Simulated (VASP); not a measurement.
# CuI (Marshite) (F-43m) in VASP: a series of runs, part 2 of 3

VASP 6.6.1. The steps go on from the part before.

### Step 3. Single point, RPBE

INCAR reads:

```
SYSTEM = CuI
PREC = Accurate
ENCUT = 600
EDIFF = 1E-6
ISMEAR = 0
SIGMA = 0.01
LREAL = .FALSE.
LASPH = .TRUE.
NELM = 80
ALGO = Normal
ISIF = 2
LWAVE = .FALSE.
LCHARG = .TRUE.
GGA = RP
LELF = .TRUE.
LVHAR = .TRUE.
NBANDS = 62
```

CuI.cif reads:

```cif
data_CuI
_cell_length_a 6.06300000
_cell_length_b 6.06300000
_cell_length_c 6.06300000
_cell_angle_alpha 90.00000000
_cell_angle_beta 90.00000000
_cell_angle_gamma 90.00000000
_space_group_name_H-M_alt 'F-43m'
_space_group_name_Hall 'F -4 2 3'
_space_group_IT_number 216
loop_
_space_group_symop_operation_xyz
'x,y,z'
'y,-x,-z'
'-x,-y,z'
'-y,x,-z'
'x,-y,-z'
'y,x,z'
'-x,y,-z'
'-y,-x,z'
'z,x,y'
'-z,y,-x'
'z,-x,-y'
'-z,-y,x'
'-z,x,-y'
'z,y,x'
'-z,-x,y'
'z,-y,-x'
'y,z,x'
'-x,-z,y'
'-y,z,-x'
'x,-z,-y'
'-y,-z,x'
'x,z,y'
'y,-z,-x'
'-x,z,-y'
'x,y+1/2,z+1/2'
'y,-x+1/2,-z+1/2'
'-x,-y+1/2,z+1/2'
'-y,x+1/2,-z+1/2'
'x,-y+1/2,-z+1/2'
'y,x+1/2,z+1/2'
'-x,y+1/2,-z+1/2'
'-y,-x+1/2,z+1/2'
'z,x+1/2,y+1/2'
'-z,y+1/2,-x+1/2'
'z,-x+1/2,-y+1/2'
'-z,-y+1/2,x+1/2'
'-z,x+1/2,-y+1/2'
'z,y+1/2,x+1/2'
'-z,-x+1/2,y+1/2'
'z,-y+1/2,-x+1/2'
'y,z+1/2,x+1/2'
'-x,-z+1/2,y+1/2'
'-y,z+1/2,-x+1/2'
'x,-z+1/2,-y+1/2'
'-y,-z+1/2,x+1/2'
'x,z+1/2,y+1/2'
'y,-z+1/2,-x+1/2'
'-x,z+1/2,-y+1/2'
'x+1/2,y,z+1/2'
'y+1/2,-x,-z+1/2'
'-x+1/2,-y,z+1/2'
'-y+1/2,x,-z+1/2'
'x+1/2,-y,-z+1/2'
'y+1/2,x,z+1/2'
'-x+1/2,y,-z+1/2'
'-y+1/2,-x,z+1/2'
'z+1/2,x,y+1/2'
'-z+1/2,y,-x+1/2'
'z+1/2,-x,-y+1/2'
'-z+1/2,-y,x+1/2'
'-z+1/2,x,-y+1/2'
'z+1/2,y,x+1/2'
'-z+1/2,-x,y+1/2'
'z+1/2,-y,-x+1/2'
'y+1/2,z,x+1/2'
'-x+1/2,-z,y+1/2'
'-y+1/2,z,-x+1/2'
'x+1/2,-z,-y+1/2'
'-y+1/2,-z,x+1/2'
'x+1/2,z,y+1/2'
'y+1/2,-z,-x+1/2'
'-x+1/2,z,-y+1/2'
'x+1/2,y+1/2,z'
'y+1/2,-x+1/2,-z'
'-x+1/2,-y+1/2,z'
'-y+1/2,x+1/2,-z'
'x+1/2,-y+1/2,-z'
'y+1/2,x+1/2,z'
'-x+1/2,y+1/2,-z'
'-y+1/2,-x+1/2,z'
'z+1/2,x+1/2,y'
'-z+1/2,y+1/2,-x'
'z+1/2,-x+1/2,-y'
'-z+1/2,-y+1/2,x'
'-z+1/2,x+1/2,-y'
'z+1/2,y+1/2,x'
'-z+1/2,-x+1/2,y'
'z+1/2,-y+1/2,-x'
'y+1/2,z+1/2,x'
'-x+1/2,-z+1/2,y'
'-y+1/2,z+1/2,-x'
'x+1/2,-z+1/2,-y'
'-y+1/2,-z+1/2,x'
'x+1/2,z+1/2,y'
'y+1/2,-z+1/2,-x'
'-x+1/2,z+1/2,-y'
loop_
_atom_site_label
_atom_site_type_symbol
_atom_site_symmetry_multiplicity
_atom_site_Wyckoff_symbol
_atom_site_fract_x
_atom_site_fract_y
_atom_site_fract_z
_atom_site_occupancy
I1 I 4 a 0.0000000000 0.0000000000 0.0000000000 1
Cu1 Cu 4 c 0.2500000000 0.2500000000 0.2500000000 1
```

KPOINTS reads:

```
regular mesh
0
G
  5 5 5
  0 0 0
```

POSCAR reads:

```
I  Cu
 1.0000000000000000
     6.0629999999999997    0.0000000000000000    0.0000000000000000
     0.0000000000000000    6.0629999999999997    0.0000000000000000
     0.0000000000000000    0.0000000000000000    6.0629999999999997
 I   Cu 
   4   4
Cartesian
  0.0000000000000000  0.0000000000000000  0.0000000000000000
  0.0000000000000000  3.0314999999999999  3.0314999999999999
  3.0314999999999999  0.0000000000000000  3.0314999999999999
  3.0314999999999999  3.0314999999999999  0.0000000000000000
  1.5157499999999997  1.5157499999999997  1.5157499999999997
  1.5157499999999997  4.5472500000000000  4.5472500000000000
  4.5472500000000000  4.5472500000000000  1.5157499999999997
  4.5472500000000000  1.5157499999999997  4.5472500000000000
```

Potentials or basis: VASP PAW PBE potentials, release 64 (I_GW, Cu_sv_GW).

Launch:

```console
> ase convert -i cif -o vasp CuI.cif POSCAR
> cat potpaw_PBE.64/I_GW/POTCAR potpaw_PBE.64/Cu_sv_GW/POTCAR > POTCAR
> mpirun -np 1 vasp_std > vasp.out
```

OUTCAR:

```text
SYSTEM = CuI
   PREC = Accurate
   ENCUT = 600
   EDIFF = 1E-6
   ISMEAR = 0
   LREAL = .FALSE.
   LASPH = .TRUE.
   NELM = 80
   ISIF = 2
   GGA = RP

 ion  position               nearest neighbor table
   1  0.000  0.000  0.000-   5 2.63   6 2.63   7 2.63   8 2.63
   2  0.000  0.500  0.500-   5 2.63   6 2.63   7 2.63   8 2.63
   3  0.500  0.000  0.500-   5 2.63   6 2.63   7 2.63   8 2.63
   4  0.500  0.500  0.000-   5 2.63   6 2.63   7 2.63   8 2.63
   5  0.250  0.250  0.250-   1 2.63   2 2.63   3 2.63   4 2.63
   6  0.250  0.750  0.750-   1 2.63   2 2.63   3 2.63   4 2.63
   7  0.750  0.750  0.250-   1 2.63   2 2.63   3 2.63   4 2.63
   8  0.750  0.250  0.750-   1 2.63   2 2.63   3 2.63   4 2.63

  LATTYP: Found a simple cubic cell.
 ALAT       =     6.0630000000

  Lattice vectors:

 A1 = (   6.0630000000,   0.0000000000,   0.0000000000)
 A2 = (   0.0000000000,   6.0630000000,   0.0000000000)
 A3 = (   0.0000000000,   0.0000000000,   6.0630000000)

Analysis of symmetry for initial positions (statically):
=====================================================================
 Subroutine PRICEL returns following result:

  LATTYP: Found a face centered cubic cell.
 ALAT       =     6.0630000000

  Lattice vectors:

 A1 = (   3.0315000000,  -3.0315000000,   0.0000000000)
 A2 = (   3.0315000000,   0.0000000000,   3.0315000000)
 A3 = (   0.0000000000,  -3.0315000000,   3.0315000000)

   4 primitive cells build up your supercell.

 Routine SETGRP: Setting up the symmetry group for a
 simple cubic supercell.

 Subroutine GETGRP returns: Found 24 space group operations
 (whereof 24 operations were pure point group operations)
 out of a pool of 48 trial point group operations.

The static configuration has the point symmetry T_d .

Analysis of symmetry for dynamics (positions and initial velocities):
[... 128 lines left out ...]
  Fermi-wavevector in a.u.,A,eV,Ry     =   1.269789  2.399554 21.937560  1.612365
  Thomas-Fermi vector in A             =   2.402812
   LORBIT       =      0    0 simple, 1 ext, 2 COOP (PROOUT), +10 PAW based schemes
   GGA     = RP    functional components
   LHFCALC =     F    Hartree Fock is set to
   AEXX    =    0.0000 exact exchange contribution
   IVDW    =     0    specifies the selected vdW correction
   LEPSILON=     F    determine dielectric tensor
   LRPA    =     F    only Hartree local field effects (RPA)
 non-spin polarized calculation
 Gauss-broadening in eV      SIGMA  =   0.01
  energy-cutoff  :      600.00
  volume of cell :      222.88
 maximum number of plane-waves:      7454
   NGX = 25   NGY = 25   NGZ = 25

 number of electron     103.9999994 magnetization

 Free energy of the ion-electron system (eV)
  ---------------------------------------------------
  ext. energy  EPLUGINS =         0.00000000
  ---------------------------------------------------
  free energy    TOTEN  =       -19.44340873 eV

  energy without entropy =      -19.44340873  energy(sigma->0) =      -19.44340873

 E-fermi :   4.9374     XC(G=0):  -8.8432

 val. band max:        4.5824976955   @ k =   0.0000   0.0000   0.0000
 cond. band min:       5.8179767705   @ k =   0.0000   0.0000   0.0000
 fundamental gap:      1.2354790750
 Fermi energy:         4.9374310841

 k-point     1 :       0.0000    0.0000    0.0000
  band No.  band energies     occupation
      1    -106.9955      2.00000
      2    -106.9955      2.00000
      3    -106.9955      2.00000
      4    -106.9952      2.00000
      5     -64.3569      2.00000
      6     -64.3569      2.00000
[... 639 lines left out ...]
     61      10.1814      0.00000
     62      10.3250      0.00000

------------------------ aborting loop because EDIFF is reached ----------------------------------------

  FORCE on cell =-STRESS in cart. coord.  units (eV):
  Direction    XX          YY          ZZ          XY          YZ          ZX
  --------------------------------------------------------------------------------------
  -------------------------------------------------------------------------------------
  Total        1.9846203      1.9846203      1.9846203      0.0000000      0.0000000     -0.0000000
  in kB       14.2667581     14.2667581     14.2667581      0.0000000      0.0000000     -0.0000000
  external PRESSURE =      14.2667581 kB  Pullay stress =       0.0000000 kB

 VOLUME and BASIS-vectors are now :
 -----------------------------------------------------------------------------
  energy-cutoff  :      600.00
  volume of cell :      222.88
      direct lattice vectors                 reciprocal lattice vectors
     6.063000000  0.000000000  0.000000000     0.164934851  0.000000000  0.000000000
     0.000000000  6.063000000  0.000000000     0.000000000  0.164934851  0.000000000
     0.000000000  0.000000000  6.063000000     0.000000000  0.000000000  0.164934851

 POSITION                                       TOTAL-FORCE (eV/Angst)
 -----------------------------------------------------------------------------------
      0.00000      0.00000      0.00000        -0.000000     -0.000000     -0.000000
      0.00000      3.03150      3.03150        -0.000000     -0.000000     -0.000000
      3.03150      0.00000      3.03150        -0.000000     -0.000000     -0.000000
      3.03150      3.03150      0.00000        -0.000000     -0.000000     -0.000000
      1.51575      1.51575      1.51575         0.000000     -0.000000      0.000000
      1.51575      4.54725      4.54725         0.000000     -0.000000      0.000000
      4.54725      4.54725      1.51575        -0.000000      0.000000     -0.000000
      4.54725      1.51575      4.54725         0.000000      0.000000      0.000000
 -----------------------------------------------------------------------------------
    total drift:                                0.000000     -0.000000      0.000000

  FREE ENERGIE OF THE ION-ELECTRON SYSTEM (eV)
  ---------------------------------------------------
  free  energy   TOTEN  =       -19.4434087278 eV

  energy  without entropy=      -19.4434087278  energy(sigma->0) =      -19.44340873
```

Run time: 4.7 min. Hardware: 1 thread of Intel Xeon Platinum 8488C (Sapphire Rapids), shared host; peak memory 0.41 GiB.

What came out:

- Free energy: -19.4434 eV
- Pressure: 1.4 GPa
- Band gap on the k mesh: 1.24 eV

Caveat: the PAW data sets were made with another functional, which shifts forces and pressure a little; spin-orbit coupling is left out, which moves the levels of the heavy elements. RPBE gaps usually lie below the measured ones, often by a third to a half.

### Step 4. Single point, RPBE

INCAR reads:

```
PREC     = Accurate       # precision mode
ENCUT    = 520            # plane-wave cutoff, eV
EDIFF    = 1E-6           # SCF threshold, eV
ISMEAR   = 0              # smearing method
SIGMA    = 0.05           # smearing width, eV
LREAL    = F              # projectors in reciprocal space
LASPH    = T              # aspherical terms in the spheres
NELM     = 80             # most SCF steps
ALGO     = Normal         # electronic algorithm
ISIF     = 2              # what is computed and relaxed
LWAVE    = F              # write WAVECAR
LCHARG   = F              # write CHGCAR
GGA      = RP             # functional
```

KPOINTS reads:

```
Automatic mesh
0
Gamma
  8 8 8
```

POSCAR reads:

```
CuI
1.0
    0.0000000000      3.0315000000      3.0315000000
    3.0315000000      0.0000000000      3.0315000000
    3.0315000000      3.0315000000      0.0000000000
I Cu
1 1
Cartesian
    0.0000000000      0.0000000000      0.0000000000
    4.5472500000      4.5472500000      4.5472500000
```

Potentials or basis: VASP PAW PBE potentials, release 64 (I, Cu_pv).

Launch:

```console
> cat potpaw_PBE.64/I/POTCAR potpaw_PBE.64/Cu_pv/POTCAR > POTCAR
> mpirun -np 1 vasp_std > vasp.out
```

It took 19 s on 1 thread of Intel Xeon Platinum 8488C (Sapphire Rapids), shared host; peak memory 0.18 GiB.

The run converged. Its results:

```yaml
Free_energy: -4.8256 eV
Pressure: 1.7 GPa
Band_gap_on_the_k_mesh: 1.25 eV, direct
```

Levels at points of the mesh, in eV from the valence-band top:
| k point | band 8 | band 9 | band 10 | band 11 | band 12 | band 13 | band 14 | band 15 | band 16 |
| --- | --- | --- | --- | --- | --- | --- | --- | --- | --- |
| (0.00, 0.00, 0.00) | -1.82 | -1.82 | 0.00 | 0.00 | 0.00 | 1.25 | 4.87 | 4.87 | 4.87 |
| (0.50, 0.00, 0.00) | -1.79 | -1.79 | -1.74 | -0.70 | -0.70 | 2.22 | 5.42 | 5.42 | 7.58 |
| (0.50, 0.50, 0.00) | -1.84 | -1.76 | -1.73 | -1.47 | -1.47 | 2.82 | 2.95 | 9.32 | 9.78 |

Caveat: the PAW data sets were made with another functional, which shifts forces and pressure a little; spin-orbit coupling is left out, which moves the levels of the heavy elements.

(Continued in part 3 of 3.)
